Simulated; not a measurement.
## Equation of state of Zr2Au from a dense series

```yaml
crystal:
  lattice:
    - [-1.63600, 1.63600, 5.75000]
    - [1.63600, -1.63600, 5.75000]
    - [1.63600, 1.63600, -5.75000]
  atoms:
    - { symbol: Zr, position: [0.34000, 0.34000, 0.00000] }
    - { symbol: Zr, position: [0.66000, 0.66000, 0.00000] }
    - { symbol: Au, position: [0.00000, 0.00000, 0.00000] }
```

Atom numbers follow the list: Zr1, Zr2, Au3.

The conventional cell has a = 3.272 Å, b = 3.272 Å, c = 11.500 Å, α = 90.00°, β = 90.00°, γ = 90.00°. Zr (atom 1) is surrounded by 4 Au at 2.96 Å and 8 Zr at 3.10 to 3.27 Å. Au (atom 3) is surrounded by 8 Zr at 2.96 Å and 4 Au at 3.27 Å.

The cell is COD entry 1510330, as deposited and not checked against the literature; nothing was relaxed.

Spin polarisation is left out, and whether a magnetic state lies lower isn't shown here.

No spin–orbit coupling, which matters for the heavy atoms here.

All numbers below come from DFT, PBEsol, all-electron LAPW, scalar-relativistic.

Numerical set-up: a Γ-centred 17×17×17 k mesh, Fermi–Dirac smearing of 0.05 eV, basis error target 0.5 meV/atom, no spin polarisation.

The cell is scaled evenly. Fractional coordinates are held (clamped ions).

```tsv
V (Å³/atom)	P (GPa)
19.699	5.72
20.109	2.64
20.315	1.22
20.520	-0.14
20.725	-1.42
20.930	-2.64
21.341	-4.89
21.751	-6.93
```

Task: Fit a third-order Birch–Murnaghan curve to the pressures.

Result: P = (3B0/2)(y^(7/2) − y^(5/2))[1 + (3/4)(B0′ − 4)(y − 1)] with y = (V0/V)^(2/3) fits within 0.01 GPa for V0 = 20.499 Å³/atom, B0 = 132.3 GPa and B0′ = 4.19.

Task: Predict the pressure at the withheld volume, 19.289 Å³/atom.

Result: There y = 1.0414, so the fit gives 9.14 GPa; the run gave 9.13 GPa.

Timing: 9 timed runs behind this (inputs of 3 atoms) took 5.5 to 8.3 min of wall time each (median 7.3 min), on one thread of various Arm Neoverse and Intel Xeon processors. Launch command: `dft run input.yaml --threads 1 --pin off --max-ram 4096MiB --backend cpu --events-out ev --progress --plain --runs-dir out`. The hosts were shared with other jobs. The program was a development build.
